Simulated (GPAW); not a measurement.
Runs of GPAW 26.7.0 on FeGe2. It takes space group I4/mcm (No. 140, tetragonal). The conventional cell has a = 5.919 Å, b = 5.919 Å, c = 4.903 Å, α = 90.00°, β = 90.00°, γ = 90.00°. Around Ge (site symmetry m2m) lie 4 Fe at 2.55 Å and 3 Ge at 2.59 to 2.92 Å. Around Fe (site symmetry 422) lie 2 Fe at 2.45 Å and 8 Ge at 2.55 Å. The cell is a database's computed one.

```tsv
task	level	potentials or basis	cell	k mesh	cutoff (eV)	maxiter	band path	band points	convergence	optimizer	mesh quality	gap on the mesh (eV)	pressure (GPa)	moment (μB)	relaxed volume (Å³/atom)	largest force (eV/Å)
band structure	r2SCAN	GPAW PAW data sets (gpaw-data 1.2.1), pw	as given	5 × 5 × 5	600	150	GXMGZPNZ1M,XP	80	-	-	not flagged	-	(c)	3.15	-	0.02
single point	PBEsol	PAW data sets generated in the run's folder for this functional, pw	as given	6 × 6 × 6	450	120	-	-	default	-	not flagged	none	-6.1	2.31	-	0.13
single point	LDA	the program's PAW data sets (release 1.2.1) made for this functional, pw	as given	6 × 6 × 6	450	120	-	-	default	-	not flagged	none	(a)	2.17	-	0.22
relaxation of cell and atoms	PBEsol+D3(BJ)	PAW data sets generated in the run's folder for this functional, pw	relaxed	4 × 4 × 4	600	150	-	-	-	BFGS	coarse	none	0.0	2.19	(b)	-
relaxation of cell and atoms	r2SCAN+D3(BJ)	GPAW PAW data sets (gpaw-data 1.2.1), pw	relaxed	4 × 4 × 4	600	150	-	-	-	LBFGS	coarse	none	-0.1	4.04	14.39	0.02
```

Alike in all rows: spin collinear, ferromagnetic start; smearing fermi-dirac 0.05 eV.

Problem. Estimate the missing entries.

Solution. (a) -10.6; (b) 13.41; (c) 0.1.

Caveats: some runs use coarse meshes; the PAW data sets were made with another functional, which shifts forces and pressure a little (some runs); the cutoff is short for stress and forces, so pressures can be off by a GPa or more (some runs); the moment fell far below its start of 4 μB, so a state of higher moment may lie lower in energy (some runs); each step starts from the last one's moments, so a moment once lost doesn't come back (some runs); the real-space grid changes only in steps as the cell moves (some runs); pairwise dispersion overbinds metals, which lowers pressure and volume (some runs).

A k mesh can miss the band edges, and the runs leave out spin-orbit coupling on Ge.

A gap of «none» marks a metal or a gap under the smearing width.

Not every run made on this cell is shown here.

Wall times with 6 atoms in the input: LDA single point, 95 s; PBEsol single point, 2.3 min; PBEsol+D3(BJ) cell relaxation, 6.3 min; r2SCAN band structure, 17 min; r2SCAN+D3(BJ) cell relaxation, 31 min. They ran on one thread of Arm Neoverse V1 or Arm Neoverse V2. This isn't a like-for-like benchmark. The hosts were shared with other jobs.
